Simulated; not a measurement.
Crystal: CuNiAu.

```xyz
3
Lattice="2.7458 0.0000 0.0000 -1.3729 2.3780 0.0000 0.0000 0.0000 6.3410" Properties=species:S:1:pos:R:3 pbc="T T T"
Au    0.0000    1.5853    6.3274
Cu    0.0000    0.0000    2.2252
Ni    1.3729    0.7927    4.1294
```

The cell comes from a database or a generator and needn't be the stable form of this composition.

```yaml
Program: an electronic-structure code
Task: relaxation of cell and atoms
Functional: PBEsol
Potentials_or_basis: all-electron LAPW, scalar-relativistic
Basis_error_allowed: 0.002 eV/atom
k_mesh: 11 × 11 × 4
Occupations: fermi-dirac, width 0.05 eV
Spin: collinear spin, ferromagnetic start
Starting_moments: "[0.0, 0.6, 1.0] μB"
```

At the start: volume 13.80 Å³/atom.

Q: How do energy, volume and symmetry change on relaxing?

A: Over 6 steps the energy falls by 14.1 meV/atom and the volume is 13.20 Å³/atom (-4.3 %); space group P3m1 (No. 156, to 0.05 Å); moment 0.00 μB per cell.

The path:
```
step  energy change (eV)  largest force (eV/Å)  volume (Å³)
   1              0.0000                0.0394        41.40
   2             -0.0371                0.1895        39.20
   3             -0.0419                0.0615        39.70
   4             -0.0423                0.0213        39.64
   5             -0.0424                0.0005        39.61
   6             -0.0423                0.0004        39.61
```

Final structure:
```xyz
3
Lattice="2.7067 0.0000 0.0000 -1.3534 2.3441 0.0000 0.0000 0.0000 6.2437" Properties=species:S:1:pos:R:3 pbc="T T T"
Au    0.0000    1.5627    6.2319
Cu    0.0000    0.0000    2.1868
Ni    1.3534    0.7814    4.0688
```

Caveat: the starting moments weren't kept.

Run time: the PBEsol cell relaxation behind this (3 atoms in its input) took 3.2 min on 4 threads of Arm Neoverse V2, with a peak memory of 0.75 GiB. Launch command: `dft run input.yaml --threads 4 --pin off --max-ram 12288MiB --backend cpu --events-out ev --progress --plain --runs-dir out`. The host was shared, and the program was a development build.
